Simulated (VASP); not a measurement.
A run of VASP 6.6.1 is set up as follows.

File INCAR:

```
SYSTEM = KI
ALGO = Normal
EDIFF = 1E-6
ENCUT = 500
GGA = PE
GGA_COMPAT = .FALSE.
ISIF = 2
ISMEAR = 0
LASPH = .TRUE.
LCHARG = .FALSE.
LREAL = .FALSE.
LWAVE = .FALSE.
NBANDS = 15
NELM = 120
PREC = Accurate
SIGMA = 0.01
```

File KPOINTS:

```
k-points
0
G
  4 4 4
  0 0 0
```

Contents of POSCAR:

```
KI
1.0
    0.0000000000      3.5445661365      3.5445661365
    3.5445661365      0.0000000000      3.5445661365
    3.5445661365      3.5445661365      0.0000000000
K I
1 1
Direct
    0.0000000000      0.0000000000      0.0000000000
    0.5000000000      0.5000000000      0.5000000000
```

Potentials or basis: VASP PAW PBE potentials, release 64 (K_sv, I).

Command:

```sh
$ cat potpaw_PBE.64/K_sv/POTCAR potpaw_PBE.64/I/POTCAR > POTCAR
$ mpirun -np 1 vasp_std > vasp.out
```

Question: What does it give for the pressure?

Answer: 0.5 GPa.

Question: What does it give for the band gap on the k mesh?

Answer: 3.94 eV.

Caveat: spin-orbit coupling is left out, which moves the levels of the heavy elements.

**Measured values to compare with.**

From a printed reference work, monograph, for a bulk crystal of KI: band gap 6.32 eV.

A measured gap of KI is 6.32 eV (a printed reference work, monograph); the calculated 3.94 eV misses it by -2.38 eV. Spin-orbit coupling on I is left out. The value is that of PBE, without temperature or zero-point motion. Semilocal functionals fall short of measured gaps as a rule.

The PBE single point behind this (2 atoms in its input) needed 13 s on one MPI rank of Intel Xeon Platinum 8375C (Ice Lake). The host was shared with other jobs, which can slow a run.
